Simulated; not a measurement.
## LuB₂Ru₃

```yaml
crystal:
  lattice:
    - [5.43900, 0.00000, 0.00000]
    - [-2.71950, 4.71031, 0.00000]
    - [0.00000, 0.00000, 3.01600]
  atoms:
    - { symbol: Lu, position: [0.00000, 0.00000, 0.00000] }
    - { symbol: B, position: [0.33333, 0.66667, 0.00000] }
    - { symbol: B, position: [0.66667, 0.33333, 0.00000] }
    - { symbol: Ru, position: [0.50000, 0.00000, 0.50000] }
    - { symbol: Ru, position: [0.50000, 0.50000, 0.50000] }
    - { symbol: Ru, position: [0.00000, 0.50000, 0.50000] }
```

Atoms are numbered in the order listed.

The cell is COD entry 4331427, as deposited and not checked against the literature; nothing was relaxed.

Spin polarisation is left out, and whether a magnetic state lies lower isn't shown here.

No spin–orbit coupling, which matters for the heavy atoms here.

Levels of theory: DFT, PBE, all-electron LAPW, scalar-relativistic; DFT, PBE, PAW with the program's default frozen-core files, scalar-relativistic.

For LAPW: a Γ-centred 7×7×10 k mesh, Fermi–Dirac smearing of 0.03 eV, basis error target 1 meV/atom, no spin polarisation. PAW takes a cutoff of 420 eV at this cell. The runs share mesh, smearing and spin set-up. Values come from LAPW unless marked.

```
Pressure at this cell                                                                                                  : 2.99 GPa
Band gap                                                                                                               : none: with an odd electron count and no spin polarisation the bands can't all be full, a metal in this set-up (spin order or a larger cell could open a gap)
Stress xx, yy, zz (compression positive)                                                                               : 3.37, 3.37, 2.23 GPa
Density of states at the Fermi level (0.2 eV bin)                                                                      : 3.17 states/eV per cell
Löwdin charges (with 0.20 e of the cell spilling out of the atomic basis, so their sizes and signs hang on that basis) : Lu1 0.37, B2 -0.59, Ru4 0.34 e
Bader charges (from the PAW run)                                                                                       : Lu1 +1.57, B2 -0.29, Ru4 -0.33 e
Volume per atom                                                                                                        : 86.9 bohr³
```

Time and hardware: of two timed runs behind this (inputs of 6 atoms), the shorter needed 31 s of wall time and the longer 95 s, on 2 threads (processor not recorded). The program was a development build.
